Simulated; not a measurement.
These are results of DFT PBE, scalar-relativistic, plane waves, PAW, not measurements. Cutoff 420 eV, Γ-centred meshes of about 0.25 Å⁻¹ or finer for metals and 0.3 Å⁻¹ for insulators (2π included), Gaussian smearing. No spin polarisation. Cell and atoms relax within the symmetry of the start, first on a coarse mesh.

One candidate of a structure search for KF was built on the sites of a database cell of GdTe (P-6m2), with a guessed size:

```
K F
1.0
     3.79659    0.00000    0.00000
    -1.89829    3.28794    0.00000
     0.00000    0.00000    3.76330
K F
1 1
Cartesian
  0.0000 0.0000 1.8817
  1.8983 1.0960 0.0000
```

Question: Where does the relaxation end?

Answer: It goes from P-6m2 at 23.5 Å³/atom to P-6m2 at 19.8 Å³/atom, and is of the tungsten carbide type. Conventional cell: a = 3.692 Å, c = 3.363 Å. Around K lie 6 F at 2.71 Å; F has 6 K at 2.71 Å.

```yaml
crystal:
  lattice:
    - [3.69206, 0.00000, 0.00000]
    - [-1.84603, 3.19742, 0.00000]
    - [0.00000, 0.00000, 3.36265]
  atoms:
    - { symbol: K, position: [0.00000, 0.00000, 0.50000] }
    - { symbol: F, position: [0.66667, 0.33333, 0.00000] }
```

Question: Compare it with the best structure found for KF at this level.

Answer: It lies 62 meV/atom above the lowest cell, into which a cell as deposited in COD also relaxes. That cell is of the rock salt type. Space group Fm-3m (No. 225), cubic, a = 5.420 Å. K has 6 F at 2.71 Å; F has 6 K at 2.71 Å. Counting F atoms around K (those within 1.25 times the shortest such distance or 1.15 times the sum of covalent radii), the guess's end and the lowest cell both have K 6. The lowest cell has 19.9 Å³/atom and a gap of 5.96 eV on its mesh, against a gap of 5.65 eV for the guess's end.

Kohn–Sham gaps at this level usually fall short of measured ones. The guess's end is held by its symmetry and can be a saddle point. Forms with larger cells weren't tried and may lie lower. Some structure types and database cells were kept out of the candidates from the start, so a known form may be missing.

Time and hardware: 5 of the runs behind this (PBE cell relaxation; inputs of 2 atoms) took 4.2 to 5.3 s of wall time each (median 5.2 s), on one thread of Arm Neoverse V2. Launch command: `dft run input.yaml --threads 1 --pin off --max-ram 2560MiB --backend cpu --events-out ev --progress --plain --runs-dir out`. The hosts were shared, so the times are rough. The program was a development build.
